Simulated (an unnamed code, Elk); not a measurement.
Nb: Kohn–Sham core eigenvalues

```
CELL_PARAMETERS angstrom
0.00000 2.11500 2.11500
2.11500 0.00000 2.11500
2.11500 2.11500 0.00000
ATOMIC_POSITIONS crystal
Nb 0.00000 0.00000 0.00000
```

The cell is COD entry 1534903, as deposited and not checked against the literature; nothing was relaxed.

Method: DFT, PBE, all-electron APW+lo, Dirac cores, scalar-relativistic bands in Elk 11.2.3 with local patches.

The runs use a Γ-centred 12×12×12 k mesh, Fermi–Dirac smearing of 0.0544 eV, R·Kmax = 8 on the mean sphere radius, lmax = 10, no spin polarisation; the unnamed code's LAPW agrees with Elk's plain run of this crystal in finding no gap (where the two part, Elk's levels and gaps are left out).

Levels are Kohn–Sham eigenvalues in eV below the Fermi level. Cores are solved by the Dirac equation on point nuclei, without Breit or QED terms; the bands are scalar-relativistic. These are initial-state values: measured binding energies are usually larger (except deep s levels of the heaviest atoms), while splittings and shifts carry over better.

Nb (sphere radius 2.60 bohr, 39.24 e inside): 1s 18796.4, 2s 2625.7, 2p1/2 2409.3, 2p3/2 2313.5, 3s 435.12, 3p1/2 353.64, 3p3/2 338.13, 3d3/2 194.33, 3d5/2 191.44

(1) What are the spin–orbit splittings of the core shells of Nb?

Shifts from these values (positive: deeper below the Fermi level) under changes of the run:

```csv
change,Nb 1s (eV),Nb 3d5/2 (eV)
functional PBEsol,-12.10,-0.04
volume scaled by 1.04,+0.13,+0.12
functional LDA,-26.92,+0.08
volume scaled by 0.98,-0.07,-0.06
volume scaled by 1.02,+0.06,+0.06
volume scaled by 0.96,-0.13,-0.13
volume scaled by 0.99,-0.03,-0.03
volume scaled by 1.06,+0.19,+0.18
volume scaled by 0.94,-0.20,-0.19
volume scaled by 1.01,+0.03,+0.03
```

Results:

(1) 2p 95.8 eV, 3p 15.5 eV, 3d 2.9 eV.

Wall-clock: unnamed code, 9.4 s, on one thread of Arm Neoverse processors (where recorded). Some hosts were shared with other jobs. The unnamed code was a development build.
